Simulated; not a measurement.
SiO2:

```
Si O
1.0
    -2.47729    2.47729    3.65567
     2.47729   -2.47729    3.65567
     2.47729    2.47729   -3.65567
Si O
2 4
Direct
  0.75000 0.25000 0.50000
  0.00000 0.00000 0.00000
  0.87500 0.02821 0.65321
  0.77821 0.12500 0.15321
  0.97179 0.62500 0.84679
  0.37500 0.22179 0.34679
```

The cell comes from a database or a generator and needn't be the stable form of this composition.

| Quantity | Value |
| --- | --- |
| Program | unnamed code |
| Task | relaxation of cell and atoms |
| Functional | PBE |
| Potentials or basis | built-in PAW |
| Cutoff | 420 eV (not typed: the program's choice for these potentials) |
| k mesh | 8 × 8 × 8 |
| Occupations | fermi-dirac, width 0.05 eV |
| Spin | no spin polarisation |

At the start: volume 14.96 Å³/atom.

Question: Where does the relaxation end?

Answer: It ends after 8 steps and the volume is 15.52 Å³/atom (+3.8 %); space group I-42d (No. 122, to 0.05 Å).

The path:
```
step  energy change (eV)  largest force (eV/Å)  volume (Å³)
   1              0.0000                0.2707        89.74
   2             -0.0197                0.1370        90.97
   3             -0.0244                0.0006        92.33
   4             -0.0242                0.0037        92.39
   5             -0.0343                0.0036        92.39
   6             -0.0334                0.0090        92.80
   7             -0.0326                0.0028        93.12
   8             -0.0349                0.0028        93.12
```

Final structure:
```yaml
crystal:
  lattice:
    - [-2.51307, 2.51307, 3.68602]
    - [2.51307, -2.51307, 3.68602]
    - [2.51307, 2.51307, -3.68602]
  atoms:
    - { symbol: Si, position: [0.75000, 0.25000, 0.50000] }
    - { symbol: Si, position: [0.00000, 0.00000, 0.00000] }
    - { symbol: O, position: [0.87500, 0.03251, 0.65751] }
    - { symbol: O, position: [0.78251, 0.12500, 0.15751] }
    - { symbol: O, position: [0.96749, 0.62500, 0.84249] }
    - { symbol: O, position: [0.37500, 0.21749, 0.34249] }
```

Caveat: the plane-wave basis is chosen anew once the cell has moved, so the energies of steps on either side of that aren't comparable; the pressure holds a Pulay correction of +0.5 GPa for the finite cutoff.

Cost: a run of the PBE cell relaxation behind this (6 atoms in its input) needed 54 s of wall time on 2 threads of Arm Neoverse V1, with a peak memory of 0.4 GiB. The command was `dft run input.yaml --threads 2 --pin off --max-ram 5632MiB --backend cpu --events-out ev --progress --plain --runs-dir out`. The host was shared with other jobs. The program was a development build.
